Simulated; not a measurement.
A crystal relaxed with r2SCAN has space group R3m:H (No. 160) and a = 4.015 Å, c = 19.755 Å.

```json
{"atom": "In", "site": "3a", "x": "0.3333", "y": "0.6667", "z": "0.1661"}
{"atom": "Xx", "site": "3a", "x": "0.6667", "y": "0.3333", "z": "0.3331"}
{"atom": "P", "site": "3a", "x": "0.6667", "y": "0.3333", "z": "0.2140"}
{"atom": "P", "site": "3a", "x": "0.3333", "y": "0.6667", "z": "0.0368"}
```

With r2SCAN the gap is 1.08 eV and direct, at Γ. PBE gives a direct gap of 0.68 eV at Γ. The LDA gap is direct at Γ: 0.49 eV. Meshes: r2SCAN 8×8×8, PBE 8×8×8, LDA 8×8×8.

Question: Which element is Xx?
A. Tl
B. Al
C. Ga
D. B

Answer: C. Xx is Ga: InGaP2 (R3m) from a database structure. In is surrounded by 4 P at 2.50–2.55 Å; Ga is surrounded by 4 P at 2.35–2.43 Å; P is surrounded by 1 Ga at 2.35 Å and 3 In at 2.50 Å; P is surrounded by 3 Ga at 2.43 Å and 1 In at 2.55 Å.

(Simulation; spin polarisation is off.)

No spin-orbit coupling is included; it can move band edges with weight on the heavy atoms by tenths of an eV.

Wall time of the runs with 4 atoms in the input: LDA single point, 16 s; PBE relaxation, 23 s; PBE band structure, 24 s; r2SCAN single point, 47 s; r2SCAN relaxation, 74 s. They ran on 2 threads of Arm Neoverse N1. The times give a sense of scale, and aren't a controlled comparison. The hosts were shared, and the program was a development build.
